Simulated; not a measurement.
A (110) slab of ZrS (Fm-3m (No. 225)), 6 planes, outer planes ZrS (top) and ZrS (bottom), with 12 atoms (Zr6S6) in a surface cell of A = 19.330 Å², as cut from the bulk:

```yaml
crystal:
  lattice:
    - [3.69712, 0.00000, 0.00000]
    - [0.00000, 5.22852, 0.00000]
    - [0.00000, 0.00000, 24.24281]
  atoms:
    - { symbol: Zr, position: [0.50000, 0.50000, 0.30937] }
    - { symbol: S, position: [0.50000, 0.00000, 0.30937] }
    - { symbol: Zr, position: [0.00000, 0.00000, 0.38562] }
    - { symbol: S, position: [0.00000, 0.50000, 0.38562] }
    - { symbol: Zr, position: [0.50000, 0.50000, 0.46187] }
    - { symbol: S, position: [0.50000, 0.00000, 0.46187] }
    - { symbol: Zr, position: [0.00000, 0.00000, 0.53813] }
    - { symbol: S, position: [0.00000, 0.50000, 0.53813] }
    - { symbol: Zr, position: [0.50000, 0.50000, 0.61438] }
    - { symbol: S, position: [0.50000, 0.00000, 0.61438] }
    - { symbol: Zr, position: [0.00000, 0.00000, 0.69063] }
    - { symbol: S, position: [0.00000, 0.50000, 0.69063] }
```

Computed with DFT PBE, scalar-relativistic, plane waves, PAW. Cutoff 420 eV; k points 9×7×1 on the computed 12-atom cell (Γ-centred); Gaussian smearing, width 0.10 eV; no spin polarisation.

Against the same 12 atoms in the bulk, the slab as cut lies 2.686 eV higher and the relaxed slab 1.585 eV higher.

Question: Work out the surface energy before and after relaxation.

Answer: The slab has two faces, so γ = (E_slab − N·E_bulk)/(2A), the mean of both. As cut: 2.686/(2 × 19.330) = 0.0695 eV/Å², and 1 eV/Å² = 16.02 J/m², so γ = 1.11 J/m². Relaxed: 1.585/(2 × 19.330) = 0.0410 eV/Å² = 0.66 J/m². Relaxation recovers 41 % of the cost of cutting.

Question: What is the ideal work of this cut, per area?

Answer: Griffith's ideal work is 2γ: 2.23 J/m² if the new faces stay rigid, 1.31 J/m² if they relax. One thickness was run, 6 planes, so γ can still shift with it.

Wall time of the runs, where recorded: PBE single point (2 runs, 2 to 12 atoms), 3.4 to 25 s each on one thread of AMD EPYC 9R45 (Zen 5); PBE cell relaxation (2 atoms), 16 s on one thread of Arm Neoverse V1; PBE relaxation (12 atoms), 3.9 min on one thread of AMD EPYC 9R45 (Zen 5). Launch command: `dft run input.yaml --threads 1 --pin off --max-ram 2560MiB --backend cpu --events-out ev --progress --plain --runs-dir out`. This isn't a like-for-like benchmark. The hosts were shared, and the program was a development build.
